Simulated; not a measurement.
Input and command of a plane-wave DFT calculation:

```yaml
crystal:
  lattice:
    - [1.965109438, 1.134556463, 6.4172648725]
    - [-1.965109438, 1.134556463, 6.4172648725]
    - [0.0, -2.2691129261, 6.4172648725]
  atoms:
    - { symbol: Ga, position: [0.9975557, 0.9975557, 0.9975557] }
    - { symbol: Ga, position: [0.50249104, 0.50249104, 0.50249104] }
    - { symbol: P, position: [0.62501978, 0.62501978, 0.62501978] }
    - { symbol: As, position: [0.12493347, 0.12493347, 0.12493347] }
basis:
  ecutwfc: 500
kpoints:
  mp_grid: { grid: [12, 12, 12] }
hamiltonian:
  xc: r2scan
scf:
  occupations: { method: gaussian, width: 0.02 }
output:
  forces: true
  stress: true
  eigenvalues: true
relax:
  adjacent_minimum: "off"
  f_tol: 0.01
  max_steps: 60
  cell: { stress_tol: 0.05 }
```

```bash
dft run input.yaml --threads 1 --pin off --max-ram 2560MiB --backend cpu --events-out ev --progress --plain --runs-dir out
```

Processor: Intel(R) Xeon(R) Platinum 8375C CPU @ 2.90GHz (Ice Lake), 1 thread, on a host shared with other jobs.

Problem. Estimate time, memory and problem size.

Solution. About 3.7 min on 1 thread of Intel(R) Xeon(R) Platinum 8375C CPU @ 2.90GHz (Ice Lake), on a shared host, peak memory 0.89 GiB. It solves 28 bands at 189 k points (the mesh reduced by symmetry) with about 2135 plane waves (on the last cell), in 17 SCF iterations over 3 ionic steps.
